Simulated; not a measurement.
GaAs: the effect of functional

GaAs:

```
As Ga
1.0
     2.62045    0.00000    0.00000
     0.00000    5.16191    0.00000
     0.00000    0.00000    2.76449
As Ga
1 1
Direct
  0.00000 0.00000 0.00061
  0.00000 0.50000 0.64939
```

Measurements of this composition are mostly on another form, of space group No. 216.

The cell isn't the ideal one: volume scaled by 0.94.

Alike in all runs:

| Property | Result |
| --- | --- |
| Program | unnamed code |
| Task | single point |
| Potentials or basis | all-electron LAPW, scalar-relativistic |
| Cutoff | 273 eV (chosen from the basis error) |
| Basis error allowed | 0.001 eV/atom |
| k mesh | 10 × 5 × 9 |
| Occupations | fermi-dirac, width 0.05 eV |
| Spin | no spin polarisation |

| functional | pressure (GPa) | largest force (eV/Å) |
| --- | --- | --- |
| LDA | -1.5 | 0.07 |
| PBEsol | ? | ? |
| r2SCAN | 1.9 | 0.11 |

**Question.** What does the run with functional PBEsol give?

**Answer.** Pressure 0.5 GPa; largest force 0.05 eV/Å.

Runs at the PBE level aren't shown here.

Wall times with 2 atoms in the input: LDA single point, 45 s; PBEsol single point, 46 s; r2SCAN single point, 52 s. They ran on one thread of Arm Neoverse V1. This isn't a like-for-like benchmark. The hosts were shared, so the times are rough. The program was a development build.
